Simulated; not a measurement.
The geometry is COD entry 1522858, unchecked; take it as a test cell. The listed cell was then made from it by scaling, straining or moving an atom.

ZrPt3: DFT, LDA, PAW with the program's default frozen-core files, scalar-relativistic. What sets it apart from a plain run of this crystal: volume scaled by 1.04.

Command: `dft run input.yaml --threads 1 --pin off --max-ram 4096MiB --backend cpu --events-out ev --progress --plain --runs-dir out` The run took 5.8 s on 1 thread of Intel(R) Xeon(R) Platinum 8488C (Sapphire Rapids), on a shared host, peak memory 0.48 GiB.

```yaml
crystal:
  lattice:
    - [4.0425060212, 0.0, 0.0]
    - [0.0, 4.0425060212, 0.0]
    - [0.0, 0.0, 4.0425060212]
  atoms:
    - { symbol: Zr, position: [0.0, 0.0, 0.0] }
    - { symbol: Pt, position: [0.0, 0.5, 0.5] }
    - { symbol: Pt, position: [0.5, 0.0, 0.5] }
    - { symbol: Pt, position: [0.5, 0.5, 0.0] }
kpoints:
  mp_grid: { grid: [9, 9, 9] }
scf:
  occupations: { method: fermi_dirac, width: 0.08 }
hamiltonian:
  xc: lda
  pseudopotentials: { kind: paw }
output:
  forces: true
  stress: true
  eigenvalues: true
  efg: { contact_densities: true }
```

Output:

```
Zr, Pt: output.efg is read without spin–orbit coupling, which moves field gradients at and beside such atoms by some per cent and up to a factor of two; PAW files take it under magnetization.noncollinear and magnetization.spin_orbit
Engine: dft
Pseudopotentials: kind: paw
Pseudopotential: Zr, paw, valence charge 12, recommended cutoff 420 eV (normal)
Pseudopotential: Pt, paw, valence charge 18, recommended cutoff 420 eV (normal)
Functional definition: SPW92
  exchange = slater_x
  correlation = pw_c
Crystal: 4 atoms, lattice volume = 66.062 Å³
Basis set: ecut = 420 eV, 1309 PW (Γ)
Bands: 40, of which v1, the nominal top of the filled ones, is band 33 counted from 1 (32 counted from 0)
Symmetry: 48 space group operations
Space group: Pm-3m (ITA 221), of the structure as read, at distance tolerance 4.0e-5 Å
k-points: 35 of 729
Non-local potential: Zr, projectors of the file, l = 0: 3, l = 1: 2, l = 2: 2, l = 3: 2
Non-local potential: Pt, projectors of the file, l = 0: 3, l = 1: 2, l = 2: 2, l = 3: 1
PAW form: soft (Blöchl's): semilocal exchange-correlation on the pseudo side does not see the compensation charge
PAW frozen core: Zr, regenerated for the run's functional, and the local potential with it (the file was generated under x = pbe(κ = 0.804, μ = 0.2195149727645171), c = pbe(β = 0.06672455060314922))
PAW frozen core: Pt, regenerated for the run's functional, and the local potential with it (the file was generated under x = pbe(κ = 0.804, μ = 0.2195149727645171), c = pbe(β = 0.06672455060314922))
PAW one-centre angular grid: Zr, 590 points (default); XC on 64 Gauss nodes
PAW one-centre angular grid: Pt, 590 points (default); XC on 64 Gauss nodes
Initial density: superposition of atomic densities (neutral atoms: chi_scale 0, normalization atom), corrected by the library's trained network
Initial wavefunctions: pseudopotential atomic-orbital guess
Functional: x = slater, c = lda
SCF iter   1: F=—  HF=-40816.602530 eV  |F-HF|=—  |Δ(HF+E_count)|=         —  Δρ=7.03e-3  dr2=9.44e-3  ethr=1.77e-3  ⟨swp⟩=5.4  Hψ=4659  notcnv=0
preconditioner: auto → Kerker (q_TF=auto, 2.728 Å⁻¹)  [metal: Δε(μ)=0.059 eV  Ē_g=10.087 eV  σ=0.080 eV  W_gap=0.18  n_scr=26 (ndim 8)  ℏωp=28.9 eV  f_vac=0.000  D(μ)=0.61/eV (n_scr^D=0)]
SCF iter   2: F=—  HF=-40816.603657 eV  |F-HF|=—  |Δ(HF+E_count)|=   1.13e-3  Δρ=3.92e-3  dr2=3.53e-3  ethr=1.43e-5  ⟨swp⟩=2.0  Hψ=2053  notcnv=0
SCF iter   3: F=—  HF=-40816.602768 eV  |F-HF|=—  |Δ(HF+E_count)|=   8.88e-4  Δρ=3.54e-4  dr2=7.81e-5  ethr=5.35e-6  ⟨swp⟩=2.1  Hψ=2046  notcnv=0
SCF iter   4: F=—  HF=-40816.602748 eV  |F-HF|=—  |Δ(HF+E_count)|=   2.07e-5  Δρ=6.71e-5  dr2=4.40e-6  ethr=1.18e-7  ⟨swp⟩=1.7  Hψ=1652  notcnv=0
SCF iter   5: F=—  HF=-40816.602747 eV  |F-HF|=—  |Δ(HF+E_count)|=   1.03e-6  Δρ=2.10e-5  dr2=1.29e-7  ethr=6.67e-9  ⟨swp⟩=2.1  Hψ=1675  notcnv=0
SCF iter   6: F=-40816.602746 eV  HF=-40816.602746 eV  |F-HF|=2.60e-9  |Δ(HF+E_count)|=   2.29e-8  Δρ=3.62e-6  dr2=7.15e-9  ethr=1.52e-10  ⟨swp⟩=4.1  Hψ=4397  notcnv=0
SCF 1 converged in 6 iterations: F = -40816.602746 eV  dr2 = 7.15e-9
  greatest PAW one-centre occupation: 1.000 electrons in one spin orbital (limit 2), on the Pt atom at site 3 (counted from 0), in its partial waves of l = 0
SCF converged after 6 iterations
Free energy (F): -40816.602746 eV
Harris-Foulkes:  -40816.602746 eV  (|F-HF|=2.60e-9)
Internal energy: -40816.588125 eV  (E = F + TS)
E sigma→0 (E₀):  -40816.595436 eV
Entropy (-TS):   -0.014621 eV (-3.655 meV/atom)
Fermi energy:    21.423766 eV
--- Per-component energies (eV) ---
  E_band       = -555.449597
  E_kinetic    = 2248.921433
  E_local      = -5448.313060  (includes V_loc(G=0)·N_el)
  E_nonlocal   = 700.689188
  E_hartree    = 2006.374050
  E_xc         = -943.850253
  E_vxc        = -1101.664743  (∫ρ·V_xc dr)
  E_paw        = -30381.215998  (= ΣΔE_a)
  E_vpaw       = -967.830307  (= ΣTr[D̂ρ^β])
  E_aug_tail   = 0.000587  (compensation charges beyond the density's cutoff)
  E_ewald      = -9000.956081
  E_core_change = 1.762009  (= ΣΔE_core)
  E_smearing   = -0.014621  (= −TS)
  E_closure    = 0.000000  (closes the sum)
  Σ components = -40816.602746   (vs F -40816.602746, Δ=0.00e0)
--- Forces (eV/Å), atoms counted from 1 ---
  atom   1  Zr    -0.00000000     0.00000000     0.00000000
  atom   2  Pt     0.00000000     0.00000000     0.00000000
  atom   3  Pt     0.00000000    -0.00000000     0.00000000
  atom   4  Pt     0.00000000    -0.00000000     0.00000000
  max |Σ_I F_I| component: 8.77e-29 eV/Å
--- Stress (GPa, compression-positive) ---
      -12.370731       0.000000      -0.000000
        0.000000     -12.370731       0.000000
        0.000000       0.000000     -12.370731
  P = ⅓ Tr σ = -12.3707 GPa (-123.707 kbar)
--- PAW observables at the nuclei: V_zz in 10²¹ V/m², potentials from the cell's mean, atoms counted from 1 ---
  atom   1  Zr V_zz =    +0.000000   η = 0.0000   by run symmetry: forbidden
            electrostatic potential = -5937.430156 V   contact ρ = 488389.110866 e/Å³
  atom   2  Pt V_zz =    -7.295698   η = 0.0000   by run symmetry: allowed
            electrostatic potential = -16125.848004 V   contact ρ = 12038611.618704 e/Å³
  atom   3  Pt V_zz =    -7.295698   η = 0.0000   by run symmetry: allowed
            electrostatic potential = -16125.848004 V   contact ρ = 12038611.618704 e/Å³
  atom   4  Pt V_zz =    -7.295698   η = 0.0000   by run symmetry: allowed
            electrostatic potential = -16125.848004 V   contact ρ = 12038611.618704 e/Å³
--- Band table (eV; the first three rows and the last of 35) ---
  k-point 0: bands = ["-77.8503", "-77.8292", "-77.8292", "-32.0716", "-32.0716", "-32.0716", "-31.9642", "-31.9642", "-31.9642", "-31.8205", "-31.8205", "-31.8205", "-28.4821", "-6.5442", "-6.5442", "-6.5442", "11.5848", "14.2753", "14.2753", "14.5539", "14.8265", "14.8265", "14.8265", "17.5410", "17.5410", "17.5410", "19.3532", "19.3532", "20.2969", "20.8316", "20.8316", "20.8316", "22.8784", "22.8784", "22.8784", "23.4004", "23.4004", "24.9943", "24.9943", "24.9943"]
  k-point 1: bands = ["-77.8497", "-77.8298", "-77.8292", "-32.0678", "-32.0678", "-32.0662", "-31.9653", "-31.9653", "-31.9645", "-31.8273", "-31.8233", "-31.8233", "-28.4806", "-6.5550", "-6.5458", "-6.5458", "11.7460", "14.3590", "14.4018", "14.6470", "14.8868", "14.9272", "14.9272", "17.4462", "17.6050", "17.6050", "19.2363", "19.3682", "20.1684", "20.3155", "20.3155", "20.8320", "21.8371", "22.9115", "22.9115", "23.3121", "23.7021", "24.9717", "25.2691", "25.2691"]
  k-point 2: bands = ["-77.8481", "-77.8314", "-77.8292", "-32.0573", "-32.0573", "-32.0509", "-31.9686", "-31.9686", "-31.9651", "-31.8461", "-31.8306", "-31.8306", "-28.4768", "-6.5823", "-6.5497", "-6.5497", "12.2132", "14.5623", "14.7633", "14.9113", "15.0615", "15.2252", "15.2252", "17.1853", "17.7717", "17.7717", "18.9062", "19.3497", "19.3497", "19.3788", "19.8105", "20.2851", "20.8330", "22.5188", "22.5188", "23.0753", "23.5458", "24.9187", "26.2050", "26.2050"]
  k-point 34: bands = ["-77.8366", "-77.8360", "-77.8360", "-32.0839", "-32.0781", "-32.0781", "-32.0769", "-31.8880", "-31.8880", "-31.8871", "-31.8025", "-31.8025", "-28.4748", "-6.5878", "-6.5846", "-6.5846", "14.0374", "14.1174", "14.1174", "14.8640", "16.8838", "16.8838", "16.9912", "17.4848", "17.6243", "17.6243", "17.9872", "17.9872", "19.6552", "19.8200", "19.8200", "20.4002", "20.7511", "21.4087", "21.4087", "22.6299", "22.6299", "23.1806", "24.3606", "24.3606"]
```
